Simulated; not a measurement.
# NaAg3: moving Na off its site

NaAg3, Pm-3m, a = 4.244 Å. The structure is a Materials Project entry; whether it is the stable form wasn't checked. The program: PBE, PAW, 420 eV, Γ-centred 12×12×12 mesh on 4 atoms, Gaussian smearing 0.15 eV; no spin polarisation.

```xyz
4
Lattice="4.2442 0.0000 0.0000 0.0000 4.2442 0.0000 0.0000 0.0000 4.2442" Properties=species:S:1:pos:R:3 pbc="T T T"
Na    0.0000    0.0000    0.0000
Ag    0.0000    2.1221    2.1221
Ag    2.1221    0.0000    2.1221
Ag    2.1221    2.1221    0.0000
```

Atom 1 (Na) moves by x along the unit vector (-1.000, 0.000, 0.000), with its periodic images; all else is held. y is the free energy of the cell over the start, F the force along the path summed over the moved atoms. Symmetry makes y even in x.

| x (Å) | y (meV) | F (eV/Å) |
| --- | --- | --- |
| -0.600 | ? | ? |
| -0.300 | 143.4 | 0.97 |
| 0.000 | 0.0 | 0.00 |
| 0.075 | 8.8 | -0.24 |
| 0.150 | 35.5 | -0.47 |
| 0.225 | 80.2 | -0.72 |
| 0.375 | 225.7 | -1.23 |
| 0.450 | 327.8 | -1.50 |
| 0.525 | 450.3 | -1.77 |

**Question.** Fit y = c2 x² + c4 x⁴ to the energies of the other rows, give the force constant, and predict energy and force of the missing row.

**Answer.** Least squares on the rows shown. y = 1574.6 x² + 215.42 x⁴. The force constant is 2 c2 = 3.15 eV/Å² (for all images moving together, not for a lone atom). The force −dy/dx at the missing row is 2.08 eV/Å (computed 2.06). At x = -0.600 the fit asked for gives 594.8 meV. The run gave 593.8 meV, so the fit is 1.0 meV too high, a small miss on the scale of the series.

Cost: 9 runs of about 4.4 core-minutes in all, on Intel Xeon Platinum 8488C (Sapphire Rapids) (shared hosts).